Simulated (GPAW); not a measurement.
## AlIr in GPAW: convergence with smearing width (eV)

Crystal: AlIr.

```
Ir Al
1.0
     2.99455    0.00000    0.00000
     0.00000    2.99455    0.00000
     0.00000    0.00000    2.99455
Ir Al
1 1
Cartesian
  1.4973 1.4973 1.4973
  0.0000 0.0000 0.0000
```

The cell comes from a database or a generator and needn't be the stable form of this composition.

* Program: GPAW 26.7.0
* Task: convergence study
* Functional: LDA
* Potentials or basis: the program's PAW data sets (release 1.2.1) made for this functional
* Cutoff: 600 eV
* Basis: pw
* k mesh: 9 × 9 × 9
* Occupations: marzari-vanderbilt, width 0.5 eV
* Spin: no spin polarisation

These are the settings of the first run; the series varies smearing width (eV), with any setting tied to it.

Hardware: 1 thread of Arm Neoverse V1, on a shared host.

```tsv
smearing width (eV)	energy less the tightest run, at zero smearing (meV/atom)	pressure (GPa)	SCF cycles	CPU time (s)	peak memory (GiB)
0.5	-3.97	-5.84	9	12	0.14
0.3	-2.38	-5.80	10	12	0.14
0.2	-0.91	-5.87	10	12	0.14
0.15	-0.40	-5.91	9	12	0.14
0.1	-0.08	-5.94	10	12	0.14
0.05	0.01	-5.96	10	12	0.14
0.025	0.00	-5.94	10	13	0.14
0.01	0.00	-5.96	10	12	0.14
```

Against the tightest run, the energy stays within 1 meV/atom from 0.2 on; the pressure stays within 0.1 GPa from 0.2 on. Narrower smearing needs a denser k mesh, so at a fixed mesh the narrowest width isn't the most accurate. The tightest run that finished is the yardstick and may itself not be fully converged.

Caveat, for the tightest run too: this smearing can pin the Fermi level at a band edge. The run has no spin-orbit coupling, so splittings on Ir are missing.
